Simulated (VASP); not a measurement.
The system is ZrPbO3.

```xyz
5
Lattice="4.1173 0.0000 0.0000 0.0000 2.9310 2.9963 0.0000 -2.9310 2.9963" Properties=species:S:1:pos:R:3 pbc="T T T"
Zr    2.0586    0.0000    3.0441
Pb    0.0000    0.0000    5.6975
O     2.0586   -1.5619    1.7698
O     2.0586    1.5619    1.7698
O     0.0000    0.0000    3.3413
```

The cell comes from a database or a generator and needn't be the stable form of this composition.

Base run:

```yaml
Program: VASP 6.6.1
Functional: PBEsol
Potentials_or_basis: VASP PAW PBE potentials, release 64 (Zr_sv, Pb_d, O)
Cutoff: 520 eV
k_mesh: 6 × 6 × 6
Occupations: gaussian, width 0.5 eV
Spin: no spin polarisation
```

Its results: band gap on the k mesh 2.58 eV, indirect (least direct gap 2.82 eV); pressure 0.1 GPa.

**Question.** The run is repeated on the same cell with these changes: functional from PBEsol to r2SCAN; occupations from gaussian, width 0.5 eV to gaussian, width 0.02 eV. What comes out?

**Answer.** Band gap on the k mesh 3.10 eV, indirect (least direct gap 3.35 eV); pressure 2.3 GPa.

Caveats: the PAW data sets were made with another functional, which shifts forces and pressure a little; spin-orbit coupling is left out, which as a rule narrows the gap of such compounds by several tenths of an eV.

A k mesh can miss the band edges.

Wall-clock times with 5 atoms in the input: PBEsol single point, 33 s; r2SCAN single point, 2.2 min. They ran on one MPI rank of Intel Xeon 6975P-C (Granite Rapids). Launch command: `mpirun -np 1 vasp_std > vasp.out`. Each time covers all that its run computed. The hosts were shared, so the times are rough.
